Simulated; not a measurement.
Crystal: AgRhO2.

```xyz
4
Lattice="1.5592 0.9002 6.3331 -1.5592 0.9002 6.3331 0.0000 -1.8004 6.3331" Properties=species:S:1:pos:R:3 pbc="T T T"
Ag    0.0000    0.0000    0.0000
Rh    0.0000    0.0000    9.4997
O     0.0000    0.0000    2.1474
O     0.0000    0.0000   16.8520
```

The cell comes from a database or a generator and needn't be the stable form of this composition.

- Program: an electronic-structure code
- Task: single point
- Functional: PBE
- Potentials or basis: built-in PAW
- Cutoff: 420 eV (not typed: the program's choice for these potentials)
- k mesh: 10 × 10 × 10
- Occupations: fermi-dirac, width 0.05 eV
- Spin: no spin polarisation

On this cell: pressure -2.6 GPa; largest force 0.162 eV/Å; band gap on the k mesh 0.44 eV, indirect (least direct gap 0.62 eV).

The same run follows on a disturbed copy (atoms moved at random, drawn with an rms of 0.05 Å):

```xyz
4
Lattice="1.5592 0.9002 6.3331 -1.5592 0.9002 6.3331 0.0000 -1.8004 6.3331" Properties=species:S:1:pos:R:3 pbc="T T T"
Ag    0.0453   -0.0038   -0.0275
Rh   -0.0043    0.0198    9.4800
O     0.0519   -0.0530    2.1285
O    -0.0097    0.0012   16.8929
```

What changes?

The energy moves by +23.3 meV/atom; pressure -3.0 GPa; largest force 1.334 eV/Å; band gap on the k mesh 0.38 eV, indirect (least direct gap 0.55 eV).

Forces on the atoms (eV/Å):
```
Ag  -0.015 -0.076  0.491
Rh   0.619 -0.967  0.680
O   -0.687  0.839 -0.002
O    0.083  0.203 -1.169
```

Stress tensor (GPa, compression positive):
```
-2.33 -1.33  2.24
-1.33 -4.37 -1.74
 2.24 -1.74 -2.43
```

A k mesh can miss the band edges.

Timing: of two timed runs behind this (PBE single point; inputs of 4 atoms), the shorter took 5.8 s of wall time and the longer 29 s, on 2 threads of Intel Xeon Platinum 8259CL (Skylake/Cascade Lake). Launch command: `dft run input.yaml --threads 2 --pin off --max-ram 5120MiB --backend cpu --events-out ev --progress --plain --runs-dir out`. The hosts were shared, and the program was a development build.
